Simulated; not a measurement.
**NbAu2: what symmetry allows forces and stress to be**

```yaml
crystal:
  lattice:
    - [4.63000, 0.00000, 0.00000]
    - [-2.31500, 4.00970, 0.00000]
    - [0.00000, 0.00000, 2.73000]
  atoms:
    - { symbol: Nb, position: [0.04860, 0.00000, 0.00000] }
    - { symbol: Au, position: [0.33333, 0.66667, 0.50000] }
    - { symbol: Au, position: [0.66667, 0.33333, 0.50000] }
```

All numbers below come from DFT PBE, scalar-relativistic, plane waves, PAW.

Settings: cutoff 420 eV, Γ-centred mesh 9×9×14 on the computed 3-atom cell, Gaussian smearing of 0.10 eV; no spin polarisation.

This distorted cell has space group Amm2, with 4 operations.

Q: Without a calculation: in which directions can each atom feel a force?

A: A force must be left unchanged by every operation that keeps its atom in place, so it lies in the space that those operations leave fixed. Atoms that the group maps onto each other feel forces of one size.
| atom | site symmetry | operations at the site | equivalent to atom | allowed force (Cartesian) |
| --- | --- | --- | --- | --- |
| Nb1 | mm2 | 4 | 1 | along (1.00, 0.00, 0.00) |
| Au2 | m.. | 2 | 2 | in the plane normal to (0.00, 0.00, 1.00) |
| Au3 | m.. | 2 | 2 | in the plane normal to (0.00, 0.00, 1.00) |

That leaves 3 independent force components of 9, tied by 1 condition that the forces sum to zero, so 2 remain. A relaxation in this cell that keeps the symmetry moves the atoms in these directions alone.

Q: And the stress tensor?

A: It must be invariant under the point group, which leaves 3 independent components: yz, xz, xy vanish.

Q: Do the computed values obey this?

A: Yes. Forces (eV/Å):
```
Nb1 -1.686  0.000  0.000
Au2  0.843 -0.213  0.000
Au3  0.843  0.213  0.000
```

Stress (GPa, compression positive, xx yy zz yz xz xy): 11.54 9.42 10.13 0.00 0.00 0.00. The program imposes the same operations on density, forces and stress, so this confirms the analysis and is no independent test of the calculation.

Spin–orbit coupling is left out, which can shift energies with elements as heavy as these.

Run time: the PBE single point behind this (3 atoms in its input) took 47 s (wall time) on one thread (processor not recorded). Command: `dft run input.yaml --threads 1 --pin off --max-ram 1331MiB --backend cpu --events-out ev --progress --plain --runs-dir out`. The program was a development build.
